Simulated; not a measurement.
# Calculated with an electronic-structure code: MgCd, vacancy hop by nudged elastic band

Run with:

```bash
dft run input.yaml --threads 4 --pin off --max-ram 8192MiB --backend cpu --events-out ev --progress --plain --runs-dir out
```

input.yaml:

```yaml
crystal:
  lattice:
    - [10.07116, 0.0, 0.0]
    - [0.0, 6.493504, 0.0]
    - [0.0, 0.0, 5.309136]
  atoms:
    - { symbol: Cd, position: [0.12401355, -0.00397875, 0.17311114] }
    - { symbol: Cd, position: [0.37222393, -0.00055029, 0.8174292] }
    - { symbol: Mg, position: [0.12499999, 0.25349301, 0.68044941] }
    - { symbol: Cd, position: [0.12604479, 0.49420207, 0.17852285] }
    - { symbol: Cd, position: [0.37594461, 0.50043009, 0.82083753] }
    - { symbol: Mg, position: [0.12231392, 0.74674645, 0.676968] }
    - { symbol: Mg, position: [0.37478518, 0.74548315, 0.32002151] }
    - { symbol: Cd, position: [0.62705858, -0.00014806, 0.17053575] }
    - { symbol: Cd, position: [0.87667083, -0.00063731, 0.81976163] }
    - { symbol: Mg, position: [0.6259423, 0.24832053, 0.69058848] }
    - { symbol: Mg, position: [0.87623496, 0.25234363, 0.32092334] }
    - { symbol: Cd, position: [0.62291311, 0.49602803, 0.18108559] }
    - { symbol: Cd, position: [0.87641603, 0.50148369, 0.81834388] }
    - { symbol: Mg, position: [0.62692936, 0.75023401, 0.68515927] }
    - { symbol: Mg, position: [0.87508196, 0.7498127, 0.32000152] }
kpoints:
  mp_grid: { grid: [2, 2, 3] }
magnetization:
  spin_polarized: false
scf:
  occupations: { method: gaussian, width: 0.1 }
hamiltonian:
  pseudopotentials: { kind: paw }
  xc: pbe
basis:
  ecutwfc: 420
neb:
  images: 3
  relax_end_points: true
  climbing: true
  f_tol: 0.1
  max_iterations: 40
  order_check: false
  final_atoms:
    - { symbol: Cd, position: [0.12401355, -0.00397875, 0.17311114] }
    - { symbol: Cd, position: [0.37222393, -0.00055029, 0.8174292] }
    - { symbol: Mg, position: [0.12499999, 0.25349301, 0.68044941] }
    - { symbol: Cd, position: [0.12604479, 0.49420207, 0.17852285] }
    - { symbol: Cd, position: [0.37594461, 0.50043009, 0.82083753] }
    - { symbol: Mg, position: [0.12231392, 0.74674645, 0.676968] }
    - { symbol: Mg, position: [0.37478518, 0.74548315, 0.32002151] }
    - { symbol: Cd, position: [0.62705858, -0.00014806, 0.17053575] }
    - { symbol: Cd, position: [0.87667083, -0.00063731, 0.81976163] }
    - { symbol: Mg, position: [0.37374819, 0.25374246, 0.31282635] }
    - { symbol: Mg, position: [0.87623496, 0.25234363, 0.32092334] }
    - { symbol: Cd, position: [0.62291311, 0.49602803, 0.18108559] }
    - { symbol: Cd, position: [0.87641603, 0.50148369, 0.81834388] }
    - { symbol: Mg, position: [0.62692936, 0.75023401, 0.68515927] }
    - { symbol: Mg, position: [0.87508196, 0.7498127, 0.32000152] }
```

Origin of the cell: a database entry, scaled a little.

The cell is 2×2×1 cells of MgCd with one Mg taken out; atom 10 (Mg) hops into the empty site, 3.24 Å away before the end points are relaxed. All atoms were shaken by about 0.02 Å first.

Output (shortened):

```
Warning: neb: disabling space-group detection — the band's intermediate images generally break the endpoint symmetry, so no spatial operation reduces the k-mesh or symmetrises the density, ex […]
Pseudopotentials: kind: paw
Pseudopotential: Cd, paw, valence charge 20, recommended cutoff 420 eV (normal), Cd.paw
Pseudopotential: Mg, paw, valence charge 10, recommended cutoff 420 eV (normal), Mg.paw
Functional definition: PBE
  exchange = pbe_x(kappa = kappa, mu = beta*pi^2/3)
  correlation = pbe_c(beta = beta)
parallel-image band execution: 2 concurrent image workers
NEB image 0
Crystal: 15 atoms, lattice volume = 347.202 Å³
Basis set: ecut = 420 eV, 6753 PW (Γ), exchange–correlation on 144×90×72 points (8 copies of the dense FFT grid, shifted against one another)
Bands: 138, of which v1, the nominal top of the filled ones, is band 115 counted from 1 (114 counted from 0)
[… 6 lines left out …]
Initial density: superposition of atomic densities (neutral atoms: chi_scale 0, normalization atom), corrected by the library's trained network
Functional: x = pbe(κ = 0.804, μ = 0.219515), c = pbe(β = 0.066725)
SCF iter   1: F=—  HF=-79503.513775 eV  Δρ=2.07e-3  dr2=7.65e-2  defer=35
SCF iter   2: F=—  HF=-79503.501071 eV  Δρ=1.26e-3  dr2=8.63e-3  defer=46
SCF iter   3: F=—  HF=-79503.501159 eV  Δρ=9.10e-4  dr2=5.47e-3  defer=46
[… 3 lines left out …]
SCF iter   7: F=—  HF=-79503.499819 eV  Δρ=9.06e-6  dr2=6.08e-7  defer=46
SCF iter   8: F=—  HF=-79503.499819 eV  Δρ=5.30e-6  dr2=1.20e-7
SCF iter   9: F=-79503.499819 eV  HF=-79503.499819 eV  Δρ=1.64e-6  dr2=1.09e-8
NEB iter   1: max|band force component| = 6.461e-1 eV/Å  barrier→ = 0.6308 eV  barrier← = 0.6309 eV  Δτ_max = 0.1800 Å  (45 SCF iters)
NEB iter   2: max|band force component| = 1.134e-1 eV/Å  barrier→ = 0.2756 eV  barrier← = 0.2757 eV  CI = image 2  Δτ_max = 0.0493 Å  (24 SCF iters)
NEB iter   3: max|band force component| = 3.259e-2 eV/Å  barrier→ = 0.2559 eV  barrier← = 0.2559 eV  CI = image 2  Δτ_max = 0.0269 Å  (21 SCF iters)
NEB iter   4: max|band force component| = 4.019e-2 eV/Å  barrier→ = 0.2529 eV  barrier← = 0.2530 eV  CI = image 2  Δτ_max = 0.0000 Å  (7 SCF iters)
--- NEB band (5 images, 4 band iterations, 97 SCF iterations, 40 more in tests of the images' electronic states and relaxations of end points) ---
  forward barrier  = 0.252945 eV
  backward barrier = 0.253006 eV
  lagrangian_above_aufbau_ev (what the smearing adds, to first order; not taken off the barriers): saddle image -0.030002 eV, end points -0.019610 and -0.019477 eV
  climbing image's point = of an order that was not read
  energies are F+E_penalty+E_count in eV, relative to image 0
  image     s (Å)  Δ vs image 0  max|band force component| (eV/Å)
      0    0.0000      0.000000                                 —
      1    0.7574      0.123658                          4.019e-2
  *   2    1.5244      0.252945                          8.993e-3
      3    2.2886      0.124428                          3.869e-2
      4    3.0440     -0.000061                                 —
```

The converged band:

| image | path over all atoms (Å) | ΔF (eV) | Mg x | y | z (Å) |
| --- | --- | --- | --- | --- | --- |
| 0 | 0.00 | 0.000 | 6.19 | 1.62 | 3.54 |
| 1 | 0.76 | 0.124 | 5.66 | 1.62 | 3.11 |
| 2 | 1.52 | 0.253 | 5.04 | 1.62 | 2.65 |
| 3 | 2.29 | 0.124 | 4.42 | 1.62 | 2.19 |
| 4 | 3.04 | 0.000 | 3.89 | 1.62 | 1.76 |

Relaxed start, forces in eV/Å:

```xyz
15
Lattice="10.071 0.000 0.000 0.000 6.494 0.000 0.000 0.000 5.309" Properties=species:S:1:pos:R:3:forces:R:3 pbc="T T T" image=0
Cd    1.306    0.028    0.988    0.007   -0.008   -0.002
Cd    3.781    0.050    4.388   -0.003   -0.014   -0.001
Mg    1.373    1.614    3.537    0.005    0.004    0.010
Cd    1.303    3.211    0.989    0.010   -0.004   -0.001
Cd    3.778    3.180    4.391    0.003    0.014   -0.003
Mg    1.292    4.862    3.636   -0.001    0.005   -0.007
Mg    3.777    4.861    1.714    0.002    0.000    0.011
Cd    6.250    0.027    0.992   -0.009   -0.005   -0.008
Cd    8.811    0.009    4.314    0.007   -0.014   -0.008
Mg    6.186    1.618    3.538   -0.009   -0.001    0.014
Mg    8.814    1.614    1.667    0.001    0.006    0.005
Cd    6.254    3.210    0.990   -0.012   -0.001   -0.004
Cd    8.815    3.223    4.312   -0.001    0.012   -0.004
Mg    6.265    4.861    3.637    0.000    0.005   -0.006
Mg    8.814    4.863    1.650    0.000    0.001    0.004
```

Highest image (2), forces in eV/Å:

```xyz
15
Lattice="10.071 0.000 0.000 0.000 6.494 0.000 0.000 0.000 5.309" Properties=species:S:1:pos:R:3:forces:R:3 pbc="T T T" image=2
Cd    1.248    0.039    1.026   -0.003    0.004   -0.001
Cd    3.730   -0.059    4.545    0.003    0.003   -0.004
Mg    1.369    1.617    3.595    0.009    0.000   -0.008
Cd    1.248    3.196    1.026   -0.003   -0.004   -0.001
Cd    3.730    3.293    4.545    0.003   -0.003   -0.004
Mg    1.225    4.864    3.669   -0.002    0.000    0.005
Mg    3.776    4.864    1.834    0.000    0.000    0.008
Cd    6.343   -0.059    0.753   -0.003    0.003    0.004
Cd    8.825    0.038    4.273    0.002    0.004    0.001
Mg    5.037    1.617    2.649    0.000    0.000    0.000
Mg    8.704    1.617    1.703   -0.009    0.000    0.008
Cd    6.343    3.294    0.754   -0.003   -0.003    0.004
Cd    8.825    3.196    4.273    0.003   -0.004    0.001
Mg    6.297    4.864    3.465    0.000    0.000   -0.008
Mg    8.848    4.864    1.630    0.002    0.000   -0.005
```

Relaxed end, forces in eV/Å:

```xyz
15
Lattice="10.071 0.000 0.000 0.000 6.494 0.000 0.000 0.000 5.309" Properties=species:S:1:pos:R:3:forces:R:3 pbc="T T T" image=4
Cd    1.259    0.017    0.985   -0.002   -0.019    0.008
Cd    3.824    0.030    4.309    0.006   -0.009    0.003
Mg    1.259    1.615    3.631   -0.003    0.005   -0.005
Cd    1.258    3.225    0.986    0.001    0.009    0.008
Cd    3.821    3.207    4.309    0.013    0.010    0.005
Mg    1.261    4.864    3.653   -0.002    0.004   -0.009
Mg    3.803    4.865    1.660    0.006    0.001    0.011
Cd    6.294    0.050    0.910    0.001   -0.008   -0.002
Cd    8.766    0.027    4.310   -0.005   -0.004    0.003
Mg    3.891    1.619    1.762    0.009    0.002   -0.016
Mg    8.696    1.617    1.762   -0.005    0.004   -0.012
Cd    6.294    3.191    0.908    0.000    0.001    0.000
Cd    8.769    3.209    4.309   -0.012    0.003    0.005
Mg    6.295    4.865    3.580   -0.002   -0.001   -0.007
Mg    8.787    4.864    1.662   -0.006    0.003    0.008
```

Barrier of this path: 0.25 eV forwards, 0.25 eV backwards, after 4 band iterations.

Caveats: the k mesh is coarse if the cell is a metal; a small cell with a neutral vacancy and no spin, whose shape can make like sites unlike; the cell is held at a rescaled volume, and strain moves barriers; the hop was drawn among near neighbours and need not be the easiest path; few images and a loose tolerance, and neither the top nor the ends were tested for their order.

It ran for 3.3 min on 4 threads of Arm Neoverse V2, with other jobs on the host, peak memory 1.8 GiB, from the program's own first density.
